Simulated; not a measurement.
**YBeCu$_{4}$: what symmetry allows forces and stress to be**

```xyz
6
Lattice="4.9552 0.0000 0.0000 -2.4776 4.1790 0.1753 0.0000 0.1548 3.9091" Properties=species:S:1:pos:R:3 pbc="T T T"
Y     0.0000    0.0579    0.0215
Be    0.0000    2.8117    0.0706
Cu    2.4776    1.3457    0.0355
Cu   -1.2579    2.1825    2.1444
Cu    1.2579    2.1825    2.1444
Cu    0.0000    4.1888    1.9732
```

Method: DFT PBE, scalar-relativistic, plane waves, PAW.

Plane waves to 420 eV, a k mesh through Γ of 8×8×8 on the computed 6-atom cell and Gaussian smearing (0.10 eV); no spin polarisation.

This distorted cell has space group Cm, with 2 operations.

**Question.** Without a calculation: in which directions can each atom feel a force?

**Answer.** A force must be left unchanged by every operation that keeps its atom in place, so it lies in the space that those operations leave fixed. Atoms that the group maps onto each other feel forces of one size.
```json
{"atom": "Y1", "site symmetry": "m", "operations at the site": "2", "equivalent to atom": "1", "allowed force (Cartesian)": "in the plane normal to (1.00, 0.00, 0.00)"}
{"atom": "Be2", "site symmetry": "m", "operations at the site": "2", "equivalent to atom": "2", "allowed force (Cartesian)": "in the plane normal to (1.00, 0.00, 0.00)"}
{"atom": "Cu3", "site symmetry": "m", "operations at the site": "2", "equivalent to atom": "3", "allowed force (Cartesian)": "in the plane normal to (1.00, 0.00, 0.00)"}
{"atom": "Cu4", "site symmetry": "1", "operations at the site": "1", "equivalent to atom": "4", "allowed force (Cartesian)": "any direction"}
{"atom": "Cu5", "site symmetry": "1", "operations at the site": "1", "equivalent to atom": "4", "allowed force (Cartesian)": "any direction"}
{"atom": "Cu6", "site symmetry": "m", "operations at the site": "2", "equivalent to atom": "6", "allowed force (Cartesian)": "in the plane normal to (1.00, 0.00, 0.00)"}
```

That leaves 11 independent force components of 18, tied by 2 conditions that the forces sum to zero, so 9 remain. A relaxation in this cell that keeps the symmetry moves the atoms in these directions alone.

**Question.** And the stress tensor?

**Answer.** It must be invariant under the point group, which leaves 4 independent components: xz, xy vanish.

**Question.** Do the computed values obey this?

**Answer.** Yes. Forces (eV/Å):
```
Y1   0.000 -0.639  0.116
Be2  0.000  0.199  0.246
Cu3  0.000  0.520  0.336
Cu4  0.672  0.115 -1.044
Cu5 -0.672  0.115 -1.044
Cu6  0.000 -0.310  1.391
```

Stress (GPa, compression positive, xx yy zz yz xz xy): 10.50 12.64 9.46 -8.56 0.00 0.00. The program imposes the same operations on density, forces and stress, so this confirms the analysis and is no independent test of the calculation.

The PBE single point behind this (6 atoms in its input) took 1.7 min (wall time) on one thread (processor not recorded). Launch command: `dft run input.yaml --threads 1 --pin off --max-ram 1331MiB --backend cpu --events-out ev --progress --plain --runs-dir out`. The program was a development build.
